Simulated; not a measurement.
**MnO: relaxation of cell and atoms with PBE**

MnO:

```
Mn O
1.0
     2.97129   -1.71698    0.00000
     2.97129    1.71698    0.00000
    -1.98463    0.00000    2.81031
Mn O
1 1
Cartesian
  1.9788 0.0000 1.4070
  3.9609 0.0000 0.7007
```

The cell comes from a database or a generator and needn't be the stable form of this composition.

| Quantity | Value |
| --- | --- |
| Program | unnamed code |
| Task | relaxation of cell and atoms |
| Functional | PBE |
| Potentials or basis | built-in PAW |
| Cutoff | 420 eV (not typed: the program's choice for these potentials) |
| k mesh | 7 × 7 × 7 |
| Occupations | fermi-dirac, width 0.05 eV |
| Spin | collinear spin, ferromagnetic start |
| Starting moments | [4.0, 0.0] μB |
| Target pressure | 30 GPa |
| Target pressure (GPa) | 30 |

```
Relaxed volume                                         : 8.22 Å³/atom
Relaxed cell                                           : a = 2.502 Å, b = 2.502 Å, c = 3.357 Å, α = 111.89°, β = 111.89°, γ = 60.00°
Space group after relaxing (to 0.05 Å)                 : R3m (No. 160)
Energy change on relaxing (the enthalpy is what falls) : +256.7 meV/atom
Ionic steps                                            : 23
Pressure after relaxing                                : 30.0 GPa
Band gap on the k mesh                                 : none (metal or under the smearing width)
Net moment                                             : 0.00 μB per cell
Absolute moment                                        : 0.00 μB per cell
```

The path:
```tsv
step	energy change (eV)	largest force (eV/Å)	volume (Å³)
1	0.0000	0.0014	28.67
2	0.0857	0.0014	24.67
3	0.4943	0.0008	21.09
4	0.4497	0.0039	21.33
5	0.4608	0.0052	21.27
6	0.4607	0.0062	21.27
7	0.4607	0.0070	21.27
8	0.4612	0.0111	21.26
9	0.4617	0.0137	21.26
10	0.4632	0.0121	21.24
11	0.4700	0.0203	21.18
12	0.4972	0.1139	20.91
13	0.5254	0.2508	20.66
14	0.5726	0.5947	19.71
15	0.4542	0.1946	17.85
16	0.6003	0.8642	16.07
17	0.4752	0.3647	16.65
18	0.5018	0.0652	16.48
19	0.5070	0.0229	16.45
20	0.5054	0.0010	16.45
21	0.5091	0.0008	16.45
22	0.5132	0.0012	16.43
23	0.5133	0.0012	16.43
```

Final structure:
```
Mn O
1.0
     2.16723   -1.25124    0.00116
     2.16723    1.25124    0.00116
    -1.44647    0.00000    3.02902
Mn O
1 1
Direct
  0.52193 0.52193 0.56579
  0.72807 0.72807 0.18422
```

Levels at points of the mesh, in eV from the Fermi level:
Spin up:
```
           k point  band 7  band 8  band 9  band 10  band 11  band 12  band 13  band 14  band 15  band 16
(0.00, 0.00, 0.00)   -5.37   -5.37   -2.30    -1.19    -1.19     1.75     1.75     3.45    13.68    17.92
```
Spin down:
| k point | band 7 | band 8 | band 9 | band 10 | band 11 | band 12 | band 13 | band 14 | band 15 | band 16 |
| --- | --- | --- | --- | --- | --- | --- | --- | --- | --- | --- |
| (0.00, 0.00, 0.00) | -5.37 | -5.37 | -2.30 | -1.19 | -1.19 | 1.75 | 1.75 | 3.45 | 13.68 | 17.92 |

Run time: 2.3 min on 2 threads of Arm Neoverse V2 (shared host), peak memory 0.4 GiB.

Caveat: the volume moved by over 15 %; the starting moments collapsed, and a magnetic state may lie lower; the plane-wave basis is chosen anew once the cell has moved, so the energies of steps on either side of that aren't comparable; the pressure holds a Pulay correction of +0.8 GPa for the finite cutoff; semilocal functionals often make such compounds metallic where correlation or magnetic order opens a gap, which also shifts bond lengths; the starting moments weren't kept. With open d or f shells a metallic result of PBE can be an artefact of self-interaction; +U or a hybrid may open a gap.
